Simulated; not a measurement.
# TiP (P6_3/mmc): settings compared, part 2 of 2

The steps go on from the part before.

### 3 Relaxation of cell and atoms, r2SCAN+U

input.yaml

```yaml
crystal:
  lattice:
    - [4.2339101657, 0.0, 0.0]
    - [-2.1169550828, 3.6666737608, 0.0]
    - [0.0, 0.0, 4.870924]
  atoms:
    - { symbol: Ti, position: [0.3333333333, 0.6666666667, 0.25] }
    - { symbol: Ti, position: [0.6666666667, 0.3333333333, 0.75] }
    - { symbol: P, position: [0.6666666667, 0.3333333333, 0.25] }
    - { symbol: P, position: [0.3333333333, 0.6666666667, 0.75] }
hamiltonian:
  xc: r2scan
  pseudopotentials: { kind: paw }
  hubbard: { sites: [{ species: Ti, l: d, u_eff: 1.0 }] }
kpoints:
  mp_grid: { grid: [7, 7, 6] }
scf:
  occupations: { method: fermi_dirac, width: 0.05 }
output:
  forces: true
  stress: true
  eigenvalues: true
  write_density: true
  write_potential: true
  elf: true
  volumetric_format: npy
relax:
  f_tol: 0.01
  max_steps: 40
  cell: { stress_tol: 0.05 }
```

Potentials or basis: built-in PAW.

Command:

```
dft run input.yaml --threads 2 --pin off --max-ram 5632MiB --backend cpu --events-out ev --progress --plain --runs-dir out
```

Standard output:

```text
Warning: RAYON_NUM_THREADS=2 ignored (pool sized by the plan → 2); use --threads N
Ti: projections on atomic orbitals take those of the free atom [Ne] 3s2 3p6 3d2 4s2, of charge +0.00 (hamiltonian.pseudopotentials.projection_atoms); the dataset's partial waves leave at most 4.1e-7 of an orbital's norm unspanned inside its sphere
P: projections on atomic orbitals take those of the free atom [Ne] 3s2 3p3, of charge +0.00 (hamiltonian.pseudopotentials.projection_atoms); the dataset's partial waves leave at most 1.0e-7 of an orbital's norm unspanned inside its sphere
Engine: dft, aarch64-unknown-linux-gnu
Pseudopotentials: kind: paw
Pseudopotential: Ti, paw, valence charge 12, recommended cutoff 500 eV (meta_gga), Ti.paw
Pseudopotential: P, paw, valence charge 5, recommended cutoff 500 eV (meta_gga), P.paw
Functional definition: r2SCAN
  parameter k0 = 0.174
  parameter k1 = 0.065
  parameter a1 = 4.9479
  exchange = r2scan_x(k0 = k0, k1 = k1, a1 = a1)
  correlation = r2scan_c
Crystal: 4 atoms, lattice volume = 75.618 Å³
Basis set: ecut = 500 eV, 1907 PW (Γ), exchange–correlation on 128×128×144 points (64 copies of the dense FFT grid, shifted against one another)
Bands: 21, of which v1, the nominal top of the filled ones, is band 17 counted from 1 (16 counted from 0)
Symmetry: 24 space group operations
[... 76 lines left out ...]
  E_ewald      = -2338.053932
  E_core_change = -0.688599  (= ΣΔE_core)
  E_smearing   = -0.028252  (= −TS)
  E_closure    = -0.000000  (closes the sum)
  Σ components = -6529.259330   (vs F -6529.259330, Δ=0.00e0)
--- Forces (eV/Å), atoms counted from 1 ---
  atom   1  Ti    -0.00000000     0.00000000     0.00000000
  atom   2  Ti     0.00000000    -0.00000000     0.00000000
  atom   3  P      0.00000000    -0.00000000     0.00000000
  atom   4  P     -0.00000000     0.00000000     0.00000000
  max |Σ_I F_I| component: 4.63e-18 eV/Å
--- Stress (GPa, compression-positive) ---
       -0.001306      -0.000000       0.000000
        0.000000      -0.001306       0.000000
        0.000000       0.000000      -0.000076
  P = ⅓ Tr σ = -0.0009 GPa (-0.009 kbar)
--- Band table (eV; the first three rows and the last of 32) ---
  k-point 0: bands = ["-50.0710", "-50.0544", "-25.3304", "-25.3304", "-25.2999", "-25.2852", "-25.2852", "-25.1904", "-2.9033", "-0.6389", "5.3119", "6.0692", "6.0692", "6.8173", "6.8173", "9.4592", "9.4592", "9.7242", "10.3230", "11.4436", "11.4436"]
  k-point 1: bands = ["-50.0699", "-50.0555", "-25.3273", "-25.3273", "-25.2937", "-25.2882", "-25.2882", "-25.1989", "-2.7363", "-0.7275", "5.1658", "6.0586", "6.0586", "6.6581", "6.6581", "8.4473", "9.7746", "9.7746", "11.1563", "11.5193", "11.5193"]
  k-point 2: bands = ["-50.0668", "-50.0585", "-25.3191", "-25.3191", "-25.2965", "-25.2965", "-25.2760", "-25.2213", "-2.2740", "-1.0598", "5.1467", "6.0635", "6.0635", "6.3686", "6.3686", "6.9111", "10.4749", "10.4749", "11.5425", "11.5425", "11.8993"]
  k-point 31: bands = ["-50.0618", "-50.0618", "-25.3485", "-25.3485", "-25.3152", "-25.3152", "-25.2205", "-25.2205", "-0.9002", "-0.9002", "4.3108", "4.3108", "6.0246", "6.0246", "7.0724", "7.0724", "9.7679", "9.7679", "11.2502", "11.2502", "11.8495"]
Occupation matrices written to <dir>
--- Relaxed structure (3 steps of the walk, 3 accepted, 1 SCFs on fresh bases) ---
  F+E_penalty+E_count = -6529.25933019 eV   max|allowed force component| = 2.429e-17 eV/Å   (the final SCF, on the basis selected at the relaxed cell)
  cell:  # Å, volume = 75.7264 Å³
    - [4.234835891411589, -2.887383090262823e-11, 0.0]
    - [-2.1174179456807893, 3.667475462834992, 0.0]
    - [0.0, 0.0, 4.875776526608454]
  atoms:
    - { symbol: Ti, position: [0.3333333333333333, 0.6666666666666665, 0.24999999999999997] }
    - { symbol: Ti, position: [0.6666666666666667, 0.33333333333333326, 0.75] }
    - { symbol: P, position: [0.6666666666666667, 0.33333333333333326, 0.24999999999999997] }
    - { symbol: P, position: [0.3333333333333333, 0.6666666666666665, 0.75] }
```

rho_z.tsv:

```text
# z_ang	rho[e/angstrom^3]
# format = dft-planar-average/11
# lattice	4.234835891	-0.000000000	0.000000000
# lattice	-2.117417946	3.667475463	0.000000000
# lattice	0.000000000	0.000000000	4.875776527
# sites	4
# site	22	0.000000000	2.444983642	1.218944132
# site	22	2.117417946	1.222491821	3.656832395
# site	15	2.117417946	1.222491821	1.218944132
# site	15	0.000000000	2.444983642	3.656832395
0.000000	1.614035e-1
0.135438	1.675407e-1
0.270876	1.875959e-1
0.406315	2.286541e-1
0.541753	3.059739e-1
0.677191	4.302592e-1
[... 28 lines left out ...]
4.604900	1.875959e-1
4.740338	1.675407e-1
```

v_z.tsv:

```text
# z_ang	v_es[eV]	v_tot[eV]
# format = dft-planar-average/11
# xc	r2scan
# density_cutoff_ev	2000
# datasets	Ti=:simpson_from_first_knot:soft:shift=0	P=:simpson_from_first_knot:soft:shift=0
# lattice	4.234835891	-0.000000000	0.000000000
# lattice	-2.117417946	3.667475463	0.000000000
# lattice	0.000000000	0.000000000	4.875776527
# sites	4
# site	22	0.000000000	2.444983642	1.218944132
# site	22	2.117417946	1.222491821	3.656832395
# site	15	2.117417946	1.222491821	1.218944132
# site	15	0.000000000	2.444983642	3.656832395
0.000000	1.071614e1	1.864574e0
0.135438	1.044777e1	1.585765e0
0.270876	9.580221e0	5.043087e-1
0.406315	7.962103e0	-1.549408e0
0.541753	5.621146e0	-4.559441e0
0.677191	2.880156e0	-8.043939e0
[... 28 lines left out ...]
4.604900	9.580221e0	5.043087e-1
4.740338	1.044777e1	1.585765e0
```

Wall time 20 s (2 threads of Arm Neoverse V2, shared host); peak memory 0.6 GiB.

Results:

| Item | Value |
| --- | --- |
| Free energy | -6529.2593 eV |
| Relaxed volume | 18.93 Å³/atom |
| Relaxed cell | a = 4.235 Å, b = 4.235 Å, c = 4.876 Å, α = 90.00°, β = 90.00°, γ = 120.00° |
| Space group after relaxing (to 0.05 Å) | P6_3/mmc (No. 194) |
| Energy gained by relaxing | 0.0 meV/atom |
| Ionic steps | 4 |
| Pressure after relaxing | 0.0 GPa |
| Band gap on the k mesh | none (metal or under the smearing width) |

Final structure:
```xyz
4
Lattice="4.2348 0.0000 0.0000 -2.1174 3.6675 0.0000 0.0000 0.0000 4.8758" Properties=species:S:1:pos:R:3 pbc="T T T"
Ti    0.0000    2.4450    1.2189
Ti    2.1174    1.2225    3.6568
P     2.1174    1.2225    1.2189
P     0.0000    2.4450    3.6568
```

Levels at points of the mesh, in eV from the Fermi level:
```
            k point  band 14  band 15  band 16  band 17  band 18  band 19  band 20  band 21
 (0.00, 0.00, 0.00)    -3.10    -3.10    -0.46    -0.46    -0.19     0.41     1.53     1.53
(0.00, 0.00, -0.50)    -3.76    -3.76    -3.76     1.26     1.26     1.26     1.26     2.72
```

Eigenvalues of the final occupation matrices:
| site | spin | trace | eigenvalues |
| --- | --- | --- | --- |
| site 1 | 1 | 1.45 | 0.25 0.25 0.28 0.28 0.39 |
| site 2 | 1 | 1.45 | 0.25 0.25 0.28 0.28 0.39 |

Caveat: the plane-wave basis is chosen anew once the cell has moved, so the energies of steps on either side of that aren't comparable; U without spin polarisation on a metal has little footing; the PAW data sets come from PBE, with cores solved anew for the run's functional, which leaves a small shift of forces and pressure; the U is typed as a test and isn't derived for this compound.

### 4 Relaxation of cell and atoms, r2SCAN+U

Changes to input.yaml since step 3:

```diff
@@ -13,3 +13,3 @@
   pseudopotentials: { kind: paw }
-  hubbard: { sites: [{ species: Ti, l: d, u_eff: 1.0 }] }
+  hubbard: { sites: [{ species: Ti, l: d, u_eff: 2.0 }] }
 kpoints:
@@ -22,6 +22,2 @@
   eigenvalues: true
-  write_density: true
-  write_potential: true
-  elf: true
-  volumetric_format: npy
 relax:
```

Potentials or basis: built-in PAW.

Command:

```
dft run input.yaml --threads 2 --pin off --max-ram 5632MiB --backend cpu --events-out ev --progress --plain --runs-dir out
```

Standard output:

```text
Warning: RAYON_NUM_THREADS=2 ignored (pool sized by the plan → 2); use --threads N
Ti: projections on atomic orbitals take those of the free atom [Ne] 3s2 3p6 3d2 4s2, of charge +0.00 (hamiltonian.pseudopotentials.projection_atoms); the dataset's partial waves leave at most 4.1e-7 of an orbital's norm unspanned inside its sphere
P: projections on atomic orbitals take those of the free atom [Ne] 3s2 3p3, of charge +0.00 (hamiltonian.pseudopotentials.projection_atoms); the dataset's partial waves leave at most 1.0e-7 of an orbital's norm unspanned inside its sphere
[... 10 set-up lines as earlier in the session ...]
Crystal: 4 atoms, lattice volume = 75.618 Å³
Basis set: ecut = 500 eV, 1907 PW (Γ), exchange–correlation on 128×128×144 points (64 copies of the dense FFT grid, shifted against one another)
Bands: 21, of which v1, the nominal top of the filled ones, is band 17 counted from 1 (16 counted from 0)
[... 2 set-up lines as earlier in the session ...]
[... 79 lines left out ...]
  E_core_change = -0.688599  (= ΣΔE_core)
  E_smearing   = -0.028831  (= −TS)
  E_closure    = -0.000000  (closes the sum)
  Σ components = -6527.242392   (vs F -6527.242392, Δ=0.00e0)
--- Forces (eV/Å), atoms counted from 1 ---
  atom   1  Ti     0.00000000    -0.00000000     0.00000000
  atom   2  Ti     0.00000000     0.00000000     0.00000000
  atom   3  P      0.00000000     0.00000000     0.00000000
  atom   4  P     -0.00000000     0.00000000     0.00000000
  max |Σ_I F_I| component: 6.94e-18 eV/Å
--- Stress (GPa, compression-positive) ---
       -0.006802       0.000000       0.000000
        0.000000      -0.006802       0.000000
        0.000000       0.000000       0.024178
  P = ⅓ Tr σ = 0.0035 GPa (0.035 kbar)
--- Band table (eV; the first three rows and the last of 32) ---
  k-point 0: bands = ["-50.3359", "-50.3202", "-25.5906", "-25.5906", "-25.5475", "-25.5475", "-25.5360", "-25.4316", "-2.9475", "-0.6784", "5.2355", "6.0472", "6.0472", "6.8270", "6.8270", "9.5575", "9.5575", "9.6185", "10.2194", "11.4972", "11.4972"]
  k-point 1: bands = ["-50.3349", "-50.3212", "-25.5877", "-25.5877", "-25.5504", "-25.5504", "-25.5300", "-25.4397", "-2.7822", "-0.7703", "5.0920", "6.0426", "6.0426", "6.6730", "6.6730", "8.3574", "9.8608", "9.8608", "11.0354", "11.5674", "11.5674"]
  k-point 2: bands = ["-50.3319", "-50.3240", "-25.5798", "-25.5798", "-25.5583", "-25.5583", "-25.5131", "-25.4610", "-2.3237", "-1.1092", "5.0782", "6.0612", "6.0612", "6.3863", "6.3863", "6.8344", "10.5391", "10.5391", "11.5822", "11.5822", "11.7633"]
  k-point 31: bands = ["-50.3270", "-50.3270", "-25.6028", "-25.6028", "-25.5759", "-25.5759", "-25.4650", "-25.4650", "-0.9502", "-0.9502", "4.2718", "4.2718", "5.9964", "5.9964", "7.0018", "7.0018", "9.8083", "9.8083", "11.2462", "11.2462", "11.8457"]
Occupation matrices written to <dir>
--- Relaxed structure (3 steps of the walk, 3 accepted, 1 SCFs on fresh bases) ---
  F+E_penalty+E_count = -6527.24239170 eV   max|allowed force component| = 6.216e-18 eV/Å   (the final SCF, on the basis selected at the relaxed cell)
  cell:  # Å, volume = 76.4121 Å³
    - [4.248567789451999, -2.8967457016687464e-11, 0.0]
    - [-2.124283894700913, 3.679367635380211, 0.0]
    - [0.0, 0.0, 4.888174026142282]
  atoms:
    - { symbol: Ti, position: [0.33333333333333337, 0.6666666666666667, 0.25000000000000006] }
    - { symbol: Ti, position: [0.6666666666666667, 0.3333333333333333, 0.7500000000000002] }
    - { symbol: P, position: [0.6666666666666667, 0.3333333333333333, 0.25000000000000006] }
    - { symbol: P, position: [0.33333333333333337, 0.6666666666666667, 0.7500000000000002] }
```

It took 20 s on 2 threads of Arm Neoverse V2, shared host; peak memory 0.6 GiB.

What came out:

```
Free energy                            : -6527.2424 eV
Relaxed volume                         : 19.10 Å³/atom
Relaxed cell                           : a = 4.249 Å, b = 4.249 Å, c = 4.888 Å, α = 90.00°, β = 90.00°, γ = 120.00°
Space group after relaxing (to 0.05 Å) : P6_3/mmc (No. 194)
Energy gained by relaxing              : 0.7 meV/atom
Ionic steps                            : 4
Pressure after relaxing                : 0.0 GPa
Band gap on the k mesh                 : none (metal or under the smearing width)
```

Step by step:
| step | energy change (eV) | largest force (eV/Å) | volume (Å³) |
| --- | --- | --- | --- |
| 1 | 0.0000 | 0.0000 | 75.62 |
| 2 | -0.0026 | 0.0000 | 76.34 |
| 3 | -0.0026 | 0.0000 | 76.41 |
| 4 | -0.0028 | 0.0000 | 76.41 |

Final structure:
```
Ti P
1.0
     4.24857    0.00000    0.00000
    -2.12428    3.67937    0.00000
     0.00000    0.00000    4.88817
Ti P
2 2
Direct
  0.33333 0.66667 0.25000
  0.66667 0.33333 0.75000
  0.66667 0.33333 0.25000
  0.33333 0.66667 0.75000
```

Levels at points of the mesh, in eV from the Fermi level:
```tsv
k point	band 14	band 15	band 16	band 17	band 18	band 19	band 20	band 21
(0.00, 0.00, 0.00)	-3.10	-3.10	-0.37	-0.37	-0.31	0.29	1.57	1.57
(0.00, 0.00, -0.50)	-3.76	-3.76	-3.76	1.29	1.29	1.29	1.29	2.55
```

Eigenvalues of the final occupation matrices:
| site | spin | trace | eigenvalues |
| --- | --- | --- | --- |
| site 1 | 1 | 1.43 | 0.24 0.24 0.27 0.27 0.40 |
| site 2 | 1 | 1.43 | 0.24 0.24 0.27 0.27 0.40 |

Caveat: the plane-wave basis is chosen anew once the cell has moved, so the energies of steps on either side of that aren't comparable; U without spin polarisation on a metal has little footing; the PAW data sets come from PBE, with cores solved anew for the run's functional, which leaves a small shift of forces and pressure; the U is typed as a test and isn't derived for this compound.

### 5 Overview

```tsv
level	U	hubbard projectors	double counting	gap on the mesh (eV)	pressure (GPa)	relaxed volume (Å³/atom)
r2SCAN	-	-	-	none	0.0	18.77
r2SCAN+U	Ti d U = 1 eV	ortho-atomic (the default)	fll (the default)	none	0.0	18.93
r2SCAN+U	Ti d U = 2 eV	ortho-atomic (the default)	fll (the default)	none	0.0	19.10
```

Alike in all rows: task relaxation of cell and atoms; potentials or basis built-in PAW; no spin polarisation; cell relaxed; k mesh 7 × 7 × 6; cutoff (eV) 500; smearing fermi-dirac 0.05 eV.

Caveats: the plane-wave basis is chosen anew once the cell has moved, so the energies of steps on either side of that aren't comparable; the PAW data sets come from PBE, with cores solved anew for the run's functional, which leaves a small shift of forces and pressure; U without spin polarisation on a metal has little footing (some runs); the U is typed as a test and isn't derived for this compound (some runs).

Total energies depend on the potentials used, so only differences within one code and one set of settings carry meaning.
